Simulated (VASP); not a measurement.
## ZrH2: equation of state with PBE

ZrH2:

```
CELL_PARAMETERS angstrom
-1.75300 1.75300 2.22750
1.75300 -1.75300 2.22750
1.75300 1.75300 -2.22750
ATOMIC_POSITIONS crystal
Zr 0.00000 0.00000 0.00000
H 0.25000 0.75000 0.50000
H 0.75000 0.25000 0.50000
```

- Program: VASP 6.6.1
- Task: equation of state
- Functional: PBE
- Potentials or basis: VASP PAW PBE potentials, release 64 (Zr_sv, H)
- Cutoff: 520 eV
- k mesh: 11 × 11 × 11
- Occupations: fermi-dirac, width 0.05 eV
- Spin: no spin polarisation

```json
{
  "Equilibrium volume": "9.23 Å³/atom",
  "Bulk modulus at fixed shape and positions": "134 GPa",
  "Pressure derivative of the bulk modulus": "3.9"
}
```

Energy against volume, from the lowest point:
| volume (Å³/atom) | energy (meV/atom) |
| --- | --- |
| 8.579 | 21.11 |
| 8.762 | 10.38 |
| 8.944 | 3.52 |
| 9.127 | 0.17 |
| 9.309 | 0.00 |
| 9.492 | 2.72 |
| 9.674 | 8.05 |

All runs of the series together: 4.5 min on 1 thread of Intel(R) Xeon(R) Platinum 8488C (Sapphire Rapids), on a shared host.

Caveat: the cell was scaled at fixed shape and fractional positions, which overstates the stiffness of a crystal with free parameters, most of all of layers and chains.
